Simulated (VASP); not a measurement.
A run of VASP 6.6.1 is set up as follows.

The input INCAR:

```
PREC     = Accurate       # precision mode
ENCUT    = 600            # plane-wave cutoff, eV
EDIFF    = 1E-7           # SCF threshold, eV
ISMEAR   = 0              # smearing method
SIGMA    = 0.03           # smearing width, eV
LREAL    = False          # projectors in reciprocal space
LASPH    = True           # aspherical terms in the spheres
NELM     = 80             # most SCF steps
ALGO     = Normal         # electronic algorithm
ISIF     = 3              # what is computed and relaxed
LWAVE    = False          # write WAVECAR
LCHARG   = False          # write CHGCAR
METAGGA  = R2SCAN         # meta-GGA
LMIXTAU  = True         
IBRION   = 2              # ionic algorithm
NSW      = 90             # ionic steps
EDIFFG   = -0.005         # ionic threshold
KPAR     = 4
```

The input KPOINTS:

```
Automatic mesh
0
Gamma
  6 6 5
```

POSCAR

```
SiO2                                    
1.0
    4.9230051615     -0.0000000000     -0.0000000000
   -2.4615025807      4.2634475328      0.0000000000
   -0.0000000000      0.0000000000      5.4213136654
  Si              O             
     3     6
Direct
     0.5308752528267452    0.0000000000000000    0.3333333332999970
     0.0000000000000000    0.5308752528267452    0.6666666667000030
     0.4691247471732547    0.4691247471732547    1.0000000000000000
     0.1449293520040711    0.4132900731931533    0.8813726554273600
     0.5867099268068467    0.7316392788109178    0.2147059887273571
     0.2683607211890821    0.8550706479959289    0.5480393221273629
     0.4132900731931533    0.1449293520040711    0.1186273445726399
     0.7316392788109178    0.5867099268068467    0.7852940112726430
     0.8550706479959289    0.2683607211890821    0.4519606778726370
```

Potentials or basis: VASP PAW PBE potentials, release 64 (Si, O).

Launch:

```sh
$ cat potpaw_PBE.64/Si/POTCAR potpaw_PBE.64/O/POTCAR > POTCAR
$ mpirun -np 4 vasp_std > vasp.out
```

Problem. What does it give for the space group after relaxing (to 0.05 Å)?

Solution. P3_121 (No. 152).

Problem. What does it give for the relaxed volume?

Solution. 12.59 Å³/atom.

Problem. Predict the relaxed cell.

Solution. a = 4.916 Å, b = 4.916 Å, c = 5.414 Å, α = 90.00°, β = 90.00°, γ = 120.00°.

Final structure:
```yaml
crystal:
  lattice:
    - [4.91604, 0.00000, 0.00000]
    - [-2.45802, 4.25742, 0.00000]
    - [0.00000, 0.00000, 5.41404]
  atoms:
    - { symbol: Si, position: [0.53173, 0.00000, 0.33333] }
    - { symbol: Si, position: [0.00000, 0.53173, 0.66667] }
    - { symbol: Si, position: [0.46827, 0.46827, 0.00000] }
    - { symbol: O, position: [0.14318, 0.41319, 0.88267] }
    - { symbol: O, position: [0.58681, 0.72999, 0.21601] }
    - { symbol: O, position: [0.27001, 0.85682, 0.54934] }
    - { symbol: O, position: [0.41319, 0.14318, 0.11733] }
    - { symbol: O, position: [0.72999, 0.58681, 0.78399] }
    - { symbol: O, position: [0.85682, 0.27001, 0.45066] }
```

Caveat: the PAW data sets were made with another functional, which shifts forces and pressure a little.

Cost: the r2SCAN cell relaxation behind this (9 atoms in its input) took 21 min of wall time on 4 MPI ranks of Intel Xeon Platinum 8488C (Sapphire Rapids). The host was shared, so the time is rough.
